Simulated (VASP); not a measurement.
# GaP (F-43m) in VASP: a series of runs, part 2 of 2

VASP 6.6.1. The steps go on from the part before.

### Step 3. Relaxation of cell and atoms, SCAN

Contents of INCAR:

```
ALGO = Normal
EDIFF = 1E-6
EDIFFG = -0.02
ENCUT = 600
IBRION = 2
ISIF = 3
ISMEAR = 0
LASPH = True
LCHARG = False
LMIXTAU = True
LREAL = False
LWAVE = False
METAGGA = SCAN
NELM = 100
NSW = 40
PREC = Accurate
SIGMA = 0.05
```

Contents of KPOINTS:

```
k-points
0
Gamma
  8 8 8
```

Contents of POSCAR:

```
GaP
1.0
    0.0000000000      2.7252500000      2.7252500000
    2.7252500000      0.0000000000      2.7252500000
    2.7252500000      2.7252500000      0.0000000000
Ga P
1 1
Direct
    0.0000000000      0.0000000000      0.0000000000
    0.7500000000      0.7500000000      0.7500000000
```

Potentials or basis: VASP PAW PBE potentials, release 64 (Ga_d, P).

Launch:

```bash
$ cat potpaw_PBE.64/Ga_d/POTCAR potpaw_PBE.64/P/POTCAR > POTCAR
$ mpirun -np 1 vasp_std > vasp.out
```

The run converged. Its results:

```yaml
Free_energy: -27.6605 eV
Relaxed_volume: 20.16 Å³/atom
Relaxed_cell: a = 3.849 Å, b = 3.849 Å, c = 3.849 Å, α = 60.00°, β = 60.00°, γ = 60.00°
Space_group_after_relaxing_to_0.05_Å: F-43m (No. 216)
Energy_gained_by_relaxing: 0.2 meV/atom
Ionic_steps: 2
Pressure_after_relaxing: 0.1 GPa
Band_gap_on_the_k_mesh: 1.87 eV, indirect (least direct gap 2.23 eV)
```

The path:
| step | energy change (eV) | largest force (eV/Å) | pressure (GPa) | volume (Å³) |
| --- | --- | --- | --- | --- |
| 1 | 0.0000 | 0.0000 | -0.23 | 40.48 |
| 2 | -0.0003 | 0.0000 | 0.14 | 40.31 |

Final structure:
```
Ga P
1.0
     0.00000    2.72142    2.72142
     2.72142    0.00000    2.72142
     2.72142    2.72142    0.00000
Ga P
1 1
Direct
  0.00000 0.00000 0.00000
  0.75000 0.75000 0.75000
```

Levels at points of the mesh, in eV from the valence-band top:
```csv
k point,band 5,band 6,band 7,band 8,band 9,band 10,band 11,band 12,band 13
"(0.00, 0.00, 0.00)",-14.87,-13.08,0.00,0.00,0.00,2.23,4.15,4.15,4.15
"(0.50, 0.00, 0.00)",-14.86,-10.90,-6.90,-1.18,-1.18,1.97,5.04,5.04,8.81
"(0.50, 0.50, 0.00)",-14.84,-9.96,-7.03,-2.82,-2.82,1.88,2.07,11.32,11.32
```

Caveat: the PAW data sets were made with another functional, which shifts forces and pressure a little. A k mesh can miss the band edges.

### Step 4. Relaxation of cell and atoms, r2SCAN+rVV10

Contents of INCAR:

```
ALGO = Normal
BPARAM = 11.95
CPARAM = 0.0093
EDIFF = 1E-7
EDIFFG = -0.01
ENCUT = 600
IBRION = 2
ISIF = 3
ISMEAR = 0
IVDW_NL = 2
LASPH = True
LCHARG = False
LMIXTAU = True
LREAL = False
LUSE_VDW = True
LWAVE = False
METAGGA = R2SCAN
NELM = 80
NSW = 60
PREC = Accurate
SIGMA = 0.05
```

KPOINTS is that of step 3.

POSCAR is that of step 3.

Launch:

```bash
$ cat potpaw_PBE.64/Ga_d/POTCAR potpaw_PBE.64/P/POTCAR > POTCAR
$ mpirun -np 1 vasp_std > vasp.out
```

The run converged. Its results:

```
Free energy                            : -20.9507 eV
Relaxed volume                         : 20.06 Å³/atom
Relaxed cell                           : a = 3.842 Å, b = 3.842 Å, c = 3.842 Å, α = 60.00°, β = 60.00°, γ = 60.00°
Space group after relaxing (to 0.05 Å) : F-43m (No. 216)
Energy gained by relaxing              : 0.5 meV/atom
Ionic steps                            : 3
Pressure after relaxing                : 0.0 GPa
Band gap on the k mesh                 : 1.84 eV, indirect (least direct gap 2.41 eV)
```

The path:
```
step  energy change (eV)  largest force (eV/Å)  pressure (GPa)  volume (Å³)
   1              0.0000                0.0000           -0.78        40.48
   2             -0.0006                0.0000            0.51        39.91
   3             -0.0009                0.0000            0.04        40.12
```

Final structure:
```
Ga P
1.0
     0.00000    2.71705    2.71705
     2.71705    0.00000    2.71705
     2.71705    2.71705    0.00000
Ga P
1 1
Direct
  0.00000 0.00000 0.00000
  0.75000 0.75000 0.75000
```

Levels at points of the mesh, in eV from the valence-band top:
```csv
k point,band 5,band 6,band 7,band 8,band 9,band 10,band 11,band 12,band 13
"(0.00, 0.00, 0.00)",-14.87,-13.10,0.00,0.00,0.00,2.41,4.17,4.17,4.17
"(0.50, 0.00, 0.00)",-14.87,-10.90,-6.92,-1.18,-1.18,2.05,5.03,5.03,8.77
"(0.50, 0.50, 0.00)",-14.85,-9.95,-7.01,-2.84,-2.84,1.84,2.06,11.42,11.42
```

Caveat: the PAW data sets were made with another functional, which shifts forces and pressure a little. r2SCAN opens gaps a little over a GGA but as a rule still falls short of measured ones.

### Step 5. Relaxation of the atoms, r2SCAN (atoms moved at random, drawn with an rms of 0.02 Å)

Contents of INCAR:

```
SYSTEM = GaP
PREC = Accurate
ENCUT = 520
EDIFF = 1E-6
ISMEAR = 0
SIGMA = 0.05
LREAL = .FALSE.
LASPH = .TRUE.
NELM = 80
ALGO = Normal
ISIF = 2
LWAVE = .FALSE.
LCHARG = .FALSE.
METAGGA = R2SCAN
LMIXTAU = .TRUE.
IBRION = 2
NSW = 40
EDIFFG = -0.02
```

Contents of KPOINTS:

```
regular mesh
0
G
  8 8 8
  0 0 0
```

Contents of POSCAR:

```
GaP
1.0
    0.0000000000      2.7252500000      2.7252500000
    2.7252500000      0.0000000000      2.7252500000
    2.7252500000      2.7252500000      0.0000000000
Ga P
1 1
Direct
    0.0034010000     -0.0020730000      0.0034160000
    0.7469470000      0.7539480000      0.7482060000
```

Launch:

```bash
$ cat potpaw_PBE.64/Ga_d/POTCAR potpaw_PBE.64/P/POTCAR > POTCAR
$ mpirun -np 1 vasp_std > vasp.out
```

Hardware: 1 thread of AMD EPYC 9R14 (Zen 4), shared host.

It converged, with:

| Item | Value |
| --- | --- |
| Free energy | -21.4631 eV |
| Energy gained by relaxing | 2.6 meV/atom |
| Ionic steps | 2 |
| Pressure after relaxing | 0.0 GPa |
| Band gap on the k mesh | 1.90 eV, indirect (least direct gap 2.34 eV) |

Forces in eV/Å, atoms in the order of the input:
```
Ga  -0.002 -0.002  0.001
P    0.002  0.002 -0.001
```

The path:
| step | energy change (eV) | largest force (eV/Å) | pressure (GPa) |
| --- | --- | --- | --- |
| 1 | 0.0000 | 0.3287 | 0.05 |
| 2 | -0.0052 | 0.0026 | -0.01 |

Final structure:
```xyz
2
Lattice="0.0000 2.7252 2.7252 2.7252 0.0000 2.7252 2.7252 2.7252 0.0000" Properties=species:S:1:pos:R:3 pbc="T T T"
Ga    0.0048    0.0028    0.0030
P     4.0926    4.0905    4.0910
```

Levels at points of the mesh, in eV from the valence-band top:
```csv
k point,band 7,band 8,band 9,band 10,band 11,band 12
"(0.00, 0.00, 0.00)",0.00,0.00,0.00,2.34,4.19,4.19
"(0.50, 0.00, 0.00)",-6.85,-1.17,-1.17,2.04,5.06,5.06
"(0.00, 0.50, 0.00)",-6.85,-1.17,-1.17,2.04,5.06,5.06
"(0.00, 0.00, 0.50)",-6.85,-1.17,-1.17,2.04,5.06,5.06
"(0.50, 0.50, 0.50)",-6.85,-1.17,-1.17,2.04,5.06,5.06
"(0.50, 0.50, 0.00)",-6.96,-2.80,-2.80,1.91,2.10,11.35
"(0.00, 0.50, 0.50)",-6.96,-2.80,-2.80,1.91,2.10,11.35
"(0.50, 0.00, 0.50)",-6.96,-2.80,-2.80,1.91,2.10,11.35
```

Caveat: the PAW data sets were made with another functional, which shifts forces and pressure a little. A k mesh can miss the band edges.

### Step 6. Single point, r2SCAN

Contents of INCAR:

```
PREC = Accurate ; ENCUT = 520
EDIFF = 1E-6 ; ISMEAR = -1
SIGMA = 0.05 ; LREAL = F
LASPH = T ; NELM = 100
ALGO = Normal ; ISIF = 2
LWAVE = F ; LCHARG = T
METAGGA = R2SCAN ; LMIXTAU = T
LELF = T ; LVHAR = T
```

Contents of KPOINTS:

```
regular mesh
0
Gamma
  8 8 8
```

Contents of POSCAR:

```
GaP
1.0
    0.0000000000      2.7252500000      2.7252500000
    2.7252500000      0.0000000000      2.7252500000
    2.7252500000      2.7252500000      0.0000000000
Ga P
1 1
Direct
    0.0000000000      0.0000000000      0.0000000000
    0.7500000000      0.7500000000      0.7500000000
```

Potentials or basis: VASP PAW PBE potentials, release 64 (Ga_d, P).

Launch:

```bash
$ cat potpaw_PBE.64/Ga_d/POTCAR potpaw_PBE.64/P/POTCAR > POTCAR
$ mpirun -np 1 vasp_std > vasp.out
```

Results (log left out):

```
Free energy            : -21.4631 eV
Pressure               : 0.0 GPa
Band gap on the k mesh : 1.90 eV, indirect (least direct gap 2.34 eV)
```

Levels at points of the mesh, in eV from the valence-band top:
```csv
k point,band 6,band 7,band 8,band 9,band 10,band 11,band 12,band 13
"(0.00, 0.00, 0.00)",-13.02,0.00,0.00,0.00,2.34,4.19,4.19,4.19
"(0.50, 0.00, 0.00)",-10.86,-6.84,-1.17,-1.17,2.04,5.06,5.06,8.83
"(0.50, 0.50, 0.00)",-9.92,-6.96,-2.80,-2.80,1.91,2.10,11.35,11.35
```

Caveat: the PAW data sets were made with another functional, which shifts forces and pressure a little.

### Step 7. Summary

```tsv
task	level	cell	cutoff (eV)	smearing	gap on the mesh (eV)	pressure (GPa)	relaxed volume (Å³/atom)
relaxation of cell and atoms	r2SCAN	relaxed	600	gaussian 0.05 eV	1.90	0.0	-
relaxation of cell and atoms	SCAN	relaxed	600	gaussian 0.05 eV	1.87	0.1	20.16
relaxation of cell and atoms	r2SCAN+rVV10	relaxed	600	gaussian 0.05 eV	1.84	0.0	20.06
relaxation of the atoms	r2SCAN	atoms relaxed from: atoms moved at random, drawn with an rms of 0.02 Å	520	gaussian 0.05 eV	1.90	0.0	-
single point	r2SCAN	as given	520	fermi-dirac 0.05 eV	1.90	0.0	-
```

Alike in all rows: potentials or basis VASP PAW PBE potentials, release 64 (Ga_d, P); no spin polarisation; k mesh 8 × 8 × 8.

Caveats: the PAW data sets were made with another functional, which shifts forces and pressure a little; the relaxation stopped at its first step, so nothing moved (some runs).

Total energies depend on the potentials used, so only differences within one code and one set of settings carry meaning.

### Step 8. How close it comes

Step 6. A measured gap of GaP is 2.34 eV (indirect; 10 K; quoted in “Stacking defects in GaP nanowires: Electronic structure and optical properties”, 2018, arxiv:1810.01194); the calculated 1.90 eV misses it by -0.44 eV. Spin-orbit coupling on Ga is left out. The value is that of r2SCAN on a finite k mesh, which can miss the band edges, without temperature or zero-point motion.
